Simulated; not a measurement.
An elastic constant from a strain scan in BaHgO2

These are results of DFT PBEsol, scalar-relativistic, plane waves, PAW, not measurements. Cutoff 420 eV, Γ-centred 9×9×9 k-points, Gaussian smearing of 0.05 eV. Spin–orbit coupling is left out, which can shift energies with elements as heavy as these. No spin polarisation. Energies are free energies at this smearing, counted from the undisturbed cell; pressure is positive in compression.

The starting cell (relaxed at this level; it needn't be the usual structure):

```
Ba Hg O
1.0
     2.04819    1.18252    6.40333
    -2.04819    1.18252    6.40333
     0.00000   -2.36504    6.40333
Ba Hg O
1 1 2
Direct
  0.50000 0.50000 0.50000
  0.00000 0.00000 0.00000
  0.89814 0.89814 0.89814
  0.10186 0.10186 0.10186
```

The cell is strained by ε times the Voigt pattern (0, 0, 0, 0, 1, 0) (xx, yy, zz, yz, xz, xy; engineering shear) with fractional coordinates fixed. The cell holds 4 atoms in V0 = 93.05 Å³. The stress column is τ = (1/V0) dE/dε, got from the stress tensor σ (compression positive) at each point as −det(1 + εP) σ : P(1 + εP)⁻¹, with P the pattern as a tensor.

```csv
ε,ΔE (meV/atom),τ (GPa)
-0.1312,25.396,-2.725
-0.1125,18.558,-2.309
-0.0937,12.812,-1.904
-0.0750,8.175,-1.512
-0.0562,4.579,-1.126
-0.0375,2.036,-0.747
-0.0187,0.513,-0.372
0.0000,0.000,0.000
0.0187,0.513,0.372
0.0375,2.036,0.747
0.0562,4.579,1.126
0.0750,8.175,1.512
0.0937,12.812,1.904
0.1125,18.558,2.309
0.1312,25.396,2.725
0.1500,?,?
```

Which combination of elastic constants does this scan measure, and how large is it?

For small ε, τ = τ0 + Kε with K = pᵀCp, which for this pattern is C55 in the Cartesian frame shown. The parabola through τ at ε = -0.0187, 0 and 0.0187 has slope K = 19.9 GPa at zero. The energies per cell, E = NΔE, of the same two points give K = 2[E(ε₊)/ε₊ − E(ε₋)/ε₋]/[(ε₊ − ε₋)V0] = 20.2 GPa, in agreement. These are clamped-ion values.

Predict the withheld row at ε = 0.1500 from the harmonic law, and compare.

ΔE = V0(τ0 ε + Kε²/2)/N = 32.465 meV/atom and τ = 2.98 GPa. The calculation gives 33.415 meV/atom and 3.16 GPa, a miss of 2.9 % of the harmonic energy, so the harmonic law still holds here.

Forces appear on the atoms along this scan, and letting them relax would lower the energy and soften the response.

Cost: 9 runs of about 3.2 core-minutes in all, on Intel Xeon 6975P-C (Granite Rapids) (shared hosts).